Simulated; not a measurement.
## SrAg5, one cell by several methods

```yaml
crystal:
  lattice:
    - [5.67500, 0.00000, 0.00000]
    - [-2.83750, 4.91469, 0.00000]
    - [0.00000, 0.00000, 4.61900]
  atoms:
    - { symbol: Sr, position: [0.00000, 0.00000, 0.00000] }
    - { symbol: Ag, position: [0.33333, 0.66667, 0.00000] }
    - { symbol: Ag, position: [0.66667, 0.33333, 0.00000] }
    - { symbol: Ag, position: [0.50000, 0.00000, 0.50000] }
    - { symbol: Ag, position: [0.50000, 0.50000, 0.50000] }
    - { symbol: Ag, position: [0.00000, 0.50000, 0.50000] }
```

Atoms are numbered in the order listed.

The conventional cell has a = 5.675 Å, b = 5.675 Å, c = 4.619 Å, α = 90.00°, β = 90.00°, γ = 120.00°. Around Sr (atom 1) lie 18 Ag at 3.28 to 3.66 Å. Ag (atom 2) has 6 Ag at 2.83 Å as nearest neighbours. Around Ag (atom 4) lie 8 Ag at 2.83 to 2.84 Å.

The cell is COD entry 1509929, as deposited and not checked against the literature; nothing was relaxed.

Levels of theory: DFT, PBE, PAW with the program's default frozen-core files, scalar-relativistic; DFT, PBE, all-electron LAPW, scalar-relativistic.

For PAW: a Γ-centred 6×6×6 k mesh, Fermi–Dirac smearing of 0.03 eV, cutoff 420 eV, no spin polarisation. LAPW targets a basis error of 0.5 meV/atom. The runs share mesh, smearing and spin set-up. Plane-wave (PAW) pressures include the program's estimate of the Pulay term.

Stress and pressure are positive in compression.

Levels count from the Fermi level.

PAW results:

| quantity | PAW |
| --- | --- |
| pressure (GPa) | 2.57 |
| stress xx (GPa) | 2.54 |
| stress zz (GPa) | 2.63 |
| highest filled level at K (eV) | -2.444 |
| lowest empty level at K (eV) | 1.731 |
| highest filled level at A (eV) | -2.970 |
| lowest empty level at A (eV) | 0.212 |

Problem. What does full-potential LAPW give for the same quantities?

Solution. 
```json
{"quantity": "pressure (GPa)", "LAPW": "2.56"}
{"quantity": "stress xx (GPa)", "LAPW": "2.53"}
{"quantity": "stress zz (GPa)", "LAPW": "2.63"}
{"quantity": "highest filled level at K (eV)", "LAPW": "-2.444"}
{"quantity": "lowest empty level at K (eV)", "LAPW": "1.730"}
{"quantity": "highest filled level at A (eV)", "LAPW": "-2.970"}
{"quantity": "lowest empty level at A (eV)", "LAPW": "0.212"}
```

Timing: of two timed runs behind this (inputs of 6 atoms), the shorter took 24 s of wall time and the longer 1.7 min, on 2 threads (processor not recorded). The program was a development build.
